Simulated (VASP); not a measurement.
# LiHF2 in VASP: one cell, several levels of theory, part 2 of 2

VASP 6.6.1, plane waves, PAW.

## (3) Single point with r2SCAN

INCAR reads:

```
ENCUT = 520.000000
SIGMA = 0.010000
EDIFF = 1.00e-07
ALGO = Normal
METAGGA = R2SCAN
PREC = Accurate
IBRION = -1
ISIF = 2
ISMEAR = 0
NBANDS = 17
NELM = 120
NSW = 0
LASPH = .TRUE.
LCHARG = .FALSE.
LWAVE = .FALSE.
LREAL = .FALSE.
```

KPOINTS reads:

```
KPOINTS created by Atomic Simulation Environment
0
Gamma
10 10 10
0 0 0
```

KPOINTS_OPT reads:

```
special points
9
Reciprocal
0.0000000000 0.0000000000 0.0000000000 1
0.5000000000 0.5000000000 0.5000000000 1
0.8082027842 0.1917972158 0.5000000000 1
0.5000000000 -0.1917972158 0.1917972158 1
0.5000000000 0.0000000000 0.0000000000 1
0.3458986079 -0.3458986079 0.0000000000 1
0.6541013921 0.0000000000 0.3458986079 1
0.5000000000 0.0000000000 0.5000000000 1
0.3854170000 0.4479170000 0.4479170000 1
```

POSCAR reads:

```
Li H  F
 1.0000000000000000
     1.4677011469565828    0.8473776522687682    4.3644586948175181
    -1.4677011469565828    0.8473776522687682    4.3644586948175181
    -0.0000000000000000   -1.6947553045871482    4.3644586948078867
 Li  H   F
   1   1   2
Cartesian
  0.0000000000000000 -0.0000000000000000  0.0000000000000000
  0.0000000000000001 -0.0000000000248060  6.5466880422214597
 -0.0000000000000000 -0.0000000000205096  5.4127922681767231
  0.0000000000000001 -0.0000000000291023  7.6805838162661981
```

On the command line:

```bash
$ mpirun -np 1 vasp_std
```

Standard output, without the iteration lines:

```text
POSCAR found type information on POSCAR LiH F
 POSCAR found :  3 types and       4 ions
 -----------------------------------------------------------------------------
|                                                                             |
|                                                                             |
|     You enforced a specific xc type in the INCAR file but a different       |
|     I HOPE YOU KNOW WHAT YOU ARE DOING!                                     |
|                                                                             |
 -----------------------------------------------------------------------------

 LDA part: xc-table for (None), standard interpolation
 POSCAR, INCAR and KPOINTS ok, starting setup
 FFT: planning ... GRIDC
 FFT: planning ... GRID_SOFT
 FFT: planning ... GRID
 WAVECAR not read
 entering main loop
 Start KPOINTS_OPT (optional k-point list driver)
k-point batch [1-9\9]
```

OSZICAR:

```text
N       E                     dE             d eps       ncg     rms          rms(c)
DAV:   1     0.758325103564E+02    0.75833E+02   -0.97253E+03  3952   0.107E+03
DAV:   2    -0.245201486418E+02   -0.10035E+03   -0.97580E+02  5092   0.260E+02
DAV:   3    -0.282645250914E+02   -0.37444E+01   -0.37257E+01  4928   0.456E+01
DAV:   4    -0.283531281941E+02   -0.88603E-01   -0.88531E-01  4631   0.740E+00
DAV:   5    -0.283555094795E+02   -0.23813E-02   -0.23811E-02  4675   0.100E+00    0.566E+00
DAV:   6    -0.219360400792E+02    0.64195E+01   -0.80300E-01  4744   0.799E+00    0.235E+00
DAV:   7    -0.219341112122E+02    0.19289E-02   -0.66914E-01  4798   0.732E+00    0.166E+00
DAV:   8    -0.219886804935E+02   -0.54569E-01   -0.33560E-01  4086   0.553E+00    0.155E+00
DAV:   9    -0.219337707696E+02    0.54910E-01   -0.10905E-01  4224   0.292E+00    0.300E-01
DAV:  10    -0.219325852862E+02    0.11855E-02   -0.13523E-02  4675   0.109E+00    0.142E-01
DAV:  11    -0.219325078923E+02    0.77394E-04   -0.25527E-04  4720   0.152E-01    0.722E-02
DAV:  12    -0.219324446118E+02    0.63281E-04   -0.23577E-04  4320   0.147E-01    0.483E-03
DAV:  13    -0.219324501576E+02   -0.55458E-05   -0.51191E-06  5258   0.206E-02    0.316E-03
DAV:  14    -0.219324497400E+02    0.41765E-06   -0.23474E-07  4475   0.417E-03    0.131E-03
DAV:  15    -0.219324490023E+02    0.73770E-06   -0.63660E-08  2550   0.239E-03    0.162E-04
DAV:  16    -0.219324489074E+02    0.94905E-07   -0.42933E-09  2134   0.673E-04
   1 F= -.21932449E+02 E0= -.21932449E+02  d E =-.465464E-52
       N       E                     dE             ncg
DAV:   1     0.165864544898E+04   -0.65713E+04      306
DAV:   2     0.701881362426E+03   -0.95676E+03      402
DAV:   3     0.665423201980E+03   -0.36458E+02      411
DAV:   4     0.665005187594E+03   -0.41801E+00      376
DAV:   5     0.664995961199E+03   -0.92264E-02      379
DAV:   6     0.664995684220E+03   -0.27698E-03      391
DAV:   7     0.664995675410E+03   -0.88095E-05      402
DAV:   8     0.664995675129E+03   -0.28095E-06      367
DAV:   9     0.664995675122E+03   -0.71691E-08      315
```

OUTCAR, selected sections:

```text
k-points           NKPTS =    116   k-points in BZ     NKDIM =    116   number of bands    NBANDS=     17

   NELECT =      18.0000    total number of electrons

   dimension x,y,z NGX =    36 NGY =   36 NGZ =   36
   dimension x,y,z NGXF=    72 NGYF=   72 NGZF=   72

  energy-cutoff  :      520.00
  volume of cell :       32.57
      direct lattice vectors                 reciprocal lattice vectors
     1.467701147  0.847377652  4.364458695     0.340668808  0.196685228  0.076374496
    -1.467701147  0.847377652  4.364458695    -0.340668808  0.196685228  0.076374496
     0.000000000 -1.694755305  4.364458695     0.000000000 -0.393370456  0.076374496

 k-points in reciprocal lattice and weights: KPOINTS created by Atomic Simulation Env
   0.00000000  0.00000000  0.00000000       0.001
   0.10000000  0.00000000  0.00000000       0.006
   0.20000000  0.00000000  0.00000000       0.006
   0.30000000  0.00000000  0.00000000       0.006
   0.40000000  0.00000000  0.00000000       0.006
   0.50000000  0.00000000  0.00000000       0.003
   0.10000000  0.10000000  0.00000000       0.006
   0.20000000  0.10000000 -0.00000000       0.012
[... 108 more k-points ...]

 E-fermi :  -3.1721

 k-point     1 :       0.0000    0.0000    0.0000
  band No.  band energies     occupation
      1     -44.8803      2.00000
      2     -25.5563      2.00000
      3     -24.0713      2.00000
      4      -9.1237      2.00000
      5      -3.6935      2.00000
      6      -3.6935      2.00000
      7      -3.4871      2.00000
      8      -3.4871      2.00000
      9      -3.4818      2.00000
     10       5.9950      0.00000
     11      11.0359      0.00000
     12      15.2703      0.00000
     13      16.4671      0.00000
     14      18.7738      0.00000
     15      18.7738      0.00000
     16      22.0462      0.00000
     17      22.0462      0.00000

 k-point     2 :       0.1000    0.0000    0.0000
  band No.  band energies     occupation
      1     -44.8776      2.00000
      2     -25.5281      2.00000
      3     -24.0577      2.00000
      4      -9.0762      2.00000
      5      -3.9576      2.00000
      6      -3.7312      2.00000
      7      -3.6561      2.00000
      8      -3.5250      2.00000
      9      -3.4470      2.00000
     10       6.3030      0.00000
     11      11.3716      0.00000
     12      15.1165      0.00000
     13      16.3579      0.00000
     14      18.5661      0.00000
     15      18.7376      0.00000
     16      19.8648      0.00000
     17      22.0778      0.00000

 k-point     3 :       0.2000    0.0000    0.0000
  band No.  band energies     occupation
      1     -44.8701      2.00000
      2     -25.4512      2.00000
      3     -24.0213      2.00000
      4      -8.9506      2.00000
      5      -4.5435      2.00000
      6      -3.9816      2.00000
      7      -3.8245      2.00000
      8      -3.6271      2.00000
      9      -3.5139      2.00000
     10       7.0918      0.00000
     11      12.2483      0.00000
     12      14.5601      0.00000
     13      16.2096      0.00000
     14      17.4757      0.00000
     15      18.3361      0.00000
     16      18.6515      0.00000
     17      22.0531      0.00000

 k-point     4 :       0.3000    0.0000    0.0000
  band No.  band energies     occupation
      1     -44.8609      2.00000
      2     -25.3526      2.00000
      3     -23.9777      2.00000
      4      -8.7954      2.00000
      5      -5.1623      2.00000
      6      -4.3738      2.00000
      7      -3.9289      2.00000
      8      -3.7594      2.00000
      9      -3.6094      2.00000
     10       8.0912      0.00000
     11      13.0449      0.00000
     12      13.8208      0.00000
     13      16.0076      0.00000
     14      16.6439      0.00000
     15      17.5890      0.00000
     16      18.5498      0.00000
     17      21.8833      0.00000

 k-point     5 :       0.4000    0.0000    0.0000
  band No.  band energies     occupation
      1     -44.8535      2.00000
      2     -25.2696      2.00000
      3     -23.9430      2.00000
      4      -8.6719      2.00000
      5      -5.6125      2.00000
      6      -4.6657      2.00000
      7      -4.0014      2.00000
      8      -3.8745      2.00000
      9      -3.6959      2.00000
     10       9.0605      0.00000
     11      12.1525      0.00000
     12      14.3241      0.00000
     13      16.0790      0.00000
     14      16.4859      0.00000
     15      17.1146      0.00000
     16      18.4751      0.00000
     17      20.4874      0.00000

 k-point     6 :       0.5000    0.0000    0.0000
  band No.  band energies     occupation
      1     -44.8506      2.00000
      2     -25.2372      2.00000
      3     -23.9297      2.00000
      4      -8.6259      2.00000
      5      -5.7755      2.00000
      6      -4.7695      2.00000
      7      -4.0243      2.00000
      8      -3.9225      2.00000
      9      -3.7318      2.00000
     10       9.5948      0.00000
     11      11.5322      0.00000
     12      14.5304      0.00000
     13      16.3224      0.00000
     14      16.3445      0.00000
     15      17.0841      0.00000
     16      18.4495      0.00000
     17      19.8592      0.00000

 k-point     7 :       0.1000    0.1000    0.0000
  band No.  band energies     occupation
      1     -44.8775      2.00000
      2     -25.5215      2.00000
      3     -24.0668      2.00000
      4      -9.0479      2.00000
      5      -3.8855      2.00000
      6      -3.8092      2.00000
      7      -3.7448      2.00000
      8      -3.4775      2.00000
      9      -3.4433      2.00000
     10       6.3422      0.00000
     11      11.3139      0.00000
     12      15.1679      0.00000
     13      16.3855      0.00000
     14      18.6000      0.00000
     15      18.6923      0.00000
     16      19.7303      0.00000
     17      22.3458      0.00000

[... the tables of k-points 8 to 116 left out ...]

  Total        0.0113799      0.0113799      0.2075676     -0.0000000     -0.0000000     -0.0000000
  in kB        0.5598256      0.5598256     10.2111309     -0.0000000     -0.0000000     -0.0000000
  external PRESSURE =       3.7769274 kB  Pullay stress =       0.0000000 kB

 POSITION                                       TOTAL-FORCE (eV/Angst)
 -----------------------------------------------------------------------------------
      0.00000      0.00000      0.00000        -0.000000     -0.000000      0.000000
      0.00000     -0.00000      6.54669         0.000000      0.000000      0.000000
      0.00000     -0.00000      5.41279         0.000000      0.000000     -0.071657
      0.00000     -0.00000      7.68058         0.000000     -0.000000      0.071657
 -----------------------------------------------------------------------------------
    total drift:                               -0.000000      0.000000      0.000000

  FREE ENERGIE OF THE ION-ELECTRON SYSTEM (eV)
  ---------------------------------------------------
  free  energy   TOTEN  =       -21.9324489074 eV

  energy  without entropy=      -21.9324489074  energy(sigma->0) =      -21.93244891
```

Hardware: 1 MPI rank of Intel Xeon Platinum 8488C, shared host.

The levels at the points of KPOINTS_OPT are read from vasprun.xml.

Band energies at the special points (eV, zero at the top of v, the last band that the electrons fill by count):

```csv
point,v−1,v,c,c+1
Γ,-0.21,-0.21,9.27,14.31
T,0.00,0.00,10.16,13.77
H_2,-0.90,-0.50,15.12,15.66
H_0,-0.90,-0.50,15.12,15.66
L,-0.65,-0.46,12.87,14.81
S_0,-1.19,-0.45,15.40,15.41
S_2,-1.19,-0.45,15.40,15.41
```

The r2SCAN gap is 9.27 eV and indirect (T to Γ), with 9.48 eV as the least direct one. The pressure is 0.38 GPa, and the largest force is 0.072 eV/Å, on atom 3 (F).

## (4) Summary

This closing draws on all 2 parts.

| level | gap (eV) | pressure (GPa) | largest force (eV/Å) | unnamed code: gap (eV) | unnamed code: pressure (GPa) | unnamed code: force (eV/Å) |
| --- | --- | --- | --- | --- | --- | --- |
| PBE | 8.44 | 4.55 | 0.177 | 8.46 | 4.81 | 0.112 |
| r2SCAN | 9.27 | 0.38 | 0.072 | 9.24 | 0.79 | 0.025 |

**Reading.** The gap runs from 8.44 eV (PBE) to 9.27 eV (r2SCAN). At this one volume the pressure spans 0.4 GPa (r2SCAN) to 4.6 GPa (PBE): PBE wants the largest cell and r2SCAN the smallest. Forces up to 0.18 eV/Å (PBE) show atoms off their equilibrium places at that level; the least is 0.072 eV/Å (r2SCAN). The two programs agree on the gap within 0.05 eV, far less than the spread between functionals. Each program uses its own PAW datasets and cutoff.

Wall times with 4 atoms in the input: PBE single point, 93 s; r2SCAN single point, 5.7 min. They ran on one MPI rank of Intel Xeon Platinum 8488C. This isn't a like-for-like benchmark. The machines were shared with other jobs, which can slow a run.
